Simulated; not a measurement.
The system is Ta2O5.

```
Ta O
1.0
    -2.65173    2.65173    4.79352
     2.65173   -2.65173    4.79352
     2.65173    2.65173   -4.79352
Ta O
2 5
Direct
  0.80191 0.80191 0.00000
  0.19809 0.19809 0.00000
  0.50000 0.50000 0.50000
  0.00000 0.00000 0.50000
  0.00000 0.50000 0.00000
  0.50000 0.00000 0.00000
  0.00000 0.00000 0.00000
```

The cell comes from a database or a generator and needn't be the stable form of this composition.

| Property | Result |
| --- | --- |
| Program | unnamed code |
| Task | relaxation of cell and atoms |
| Functional | r2SCAN |
| Dispersion | D3(BJ) |
| Potentials or basis | built-in PAW |
| Cutoff | 500 eV (not typed: the program's choice for these potentials) |
| k mesh | 7 × 7 × 7 |
| Occupations | fermi-dirac, width 0.05 eV |
| Spin | no spin polarisation |

At the start: volume 19.26 Å³/atom.

Problem. How do energy, volume and symmetry change on relaxing?

Solution. It ends after 5 steps and the volume is 18.71 Å³/atom (-2.8 %); space group I4/mmm (No. 139, to 0.05 Å).

Step by step:
```
step  energy change (eV)  largest force (eV/Å)  volume (Å³)
   1              0.0000                0.0470       134.83
   2             -0.0617                0.0882       130.51
   3             -0.0626                0.0143       131.01
   4             -0.0626                0.0028       131.00
   5             -0.0611                0.0030       131.00
```

Final structure:
```
Ta O
1.0
    -2.62223    2.62223    4.76301
     2.62223   -2.62223    4.76301
     2.62223    2.62223   -4.76301
Ta O
2 5
Cartesian
  0.0000 0.0000 7.6450
  0.0000 0.0000 1.8810
  1.3111 1.3111 2.3815
  1.3111 1.3111 -2.3815
  1.3111 -1.3111 2.3815
  -1.3111 1.3111 2.3815
  0.0000 0.0000 0.0000
```

Caveat: the plane-wave basis is chosen anew once the cell has moved, so the energies of steps on either side of that aren't comparable; the PAW data sets come from PBE, with cores solved anew for the run's functional, which leaves a small shift of forces and pressure; the dispersion damping was fitted for another functional or another form of the correction.

Cost: the r2SCAN+D3(BJ) cell relaxation behind this (7 atoms in its input) needed 28 s on 4 threads of Arm Neoverse V2, with a peak memory of 0.93 GiB. The command was `dft run input.yaml --threads 4 --pin off --max-ram 11264MiB --backend cpu --events-out ev --progress --plain --runs-dir out`. The host was shared, and the program was a development build.
